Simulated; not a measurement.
# BeS: from supercell energies to defect levels (Li interstitial)

Method: DFT PBE, scalar-relativistic, plane waves, PAW. Settings: 420 eV cutoff, 2×2×2 k-mesh, shifted by half a step, Gaussian smearing of 0.01 eV, collinear spin in charge 0 alone.

Host crystal, relaxed:

```
Be S
1.0
     0.00000    2.43806    2.43806
     2.43806    0.00000    2.43806
     2.43806    2.43806    0.00000
Be S
1 1
Cartesian
  0.0000 0.0000 0.0000
  3.6571 3.6571 3.6571
```

The Li interstitial was set at (0.250, 0.250, 0.250) of the host cell, in a supercell of 32 sites (464 Å³), relaxed at fixed cell in each charge q. The host's Kohn–Sham gap is 3.15 eV and its static dielectric constant 7.3 (mean). For each charge: the supercell's free energy over the neutral one with q electrons exchanged at the valence band top, F(q) − F(0) + qE_v; the image-charge term; and the term that aligns the potential far from the defect with the host's.

| q | F(q) − F(0) + qE_v (eV) | image charge (eV) | alignment (eV) |
| --- | --- | --- | --- |
| +1 | -3.683 | 0.369 | 0.095 |
| 0 | 0.000 | 0.000 | 0.000 |

Problem. Add the terms and find the levels between neighbouring charges, ε(q/q′) = [A(q′) − A(q)]/(q − q′), with and without the two corrections.

Solution. A(q): -3.219 eV for +1, 0.000 eV for 0.
```csv
level,corrected (eV over E_v),uncorrected (eV)
(+1/0),3.22,3.68
```

As a check, a point charge in a simple cubic cell of this volume has q²αe²/(2εL) = 0.362 q² eV (e² = 14.40 eV Å, α = 2.837, L = 7.74 Å); the shape of the real cell can change it somewhat. The term grows as q², so it pushes donor levels down and acceptor levels up.

Problem. Which of these charges is lowest with the Fermi level at the valence band top, at mid-gap and at the conduction band bottom?

Solution. The line A(q) + qE_F that lies lowest gives the charge: +1 at E_F = 0.00 eV, +1 at E_F = 1.57 eV, +1 at E_F = 3.15 eV. (+1/0) falls outside this Kohn–Sham gap, so the change of charge isn't reached within it; the real gap is usually wider and may hold a localised level, while a level that comes from a carrier in the host's bands only marks the band edge and moves with it. In charge 0 the cell has partly filled levels, from a carrier spread over the host's bands, a defect level that the small cell broadens into a band, or a degenerate defect level that the symmetric start can't split, so the levels beside it are doubtful. In charge 0 the extra carrier may sit in the host's bands, sampled away from their edge; a term of -0.07 eV would put the level beside it at that edge (it also undoes corrections that don't apply to a spread carrier) and isn't included above. Charges beyond those computed could lie lower near the band edges.

Problem. The neutral defect forms at 1.91 eV with atoms taken from and returned to the elements. What are the formation energies at those three Fermi levels, and what share of sites would hold the defect at 1200 K with E_F at mid-gap, if the host still stood at that temperature?

Solution. E_f = E_f(0) + A(q) + qE_F = -1.31, 0.27, 1.84 eV. With E_f this low the dilute formula fails: the defect would form in large numbers and pin the Fermi level, or these chemical potentials lie outside the host's range of stability. This is the Li-rich limit; a poorer supply of Li, or a competing compound of it, raises E_f. The small cell and the narrow Kohn–Sham gap leave errors of tenths of an eV or more.

Time and hardware: 6 of the runs behind this took 3.3 to 42 s of wall time each (median 6 s), on 1 to 10 threads of Arm Neoverse V1 or Intel Xeon Platinum 8259CL (Skylake/Cascade Lake), where recorded. For example: PBE single point (32 atoms), 4.5 s on 4 threads; PBE relaxation (2 runs, 33 atoms), 7.4 to 42 s each on 4 threads. Launch command of the longest: `dft run input.yaml --threads 4 --pin off --max-ram 6144MiB --backend cpu --events-out ev --progress --plain --runs-dir out`. This isn't a like-for-like benchmark. Some machines were shared, and the program was a development build.
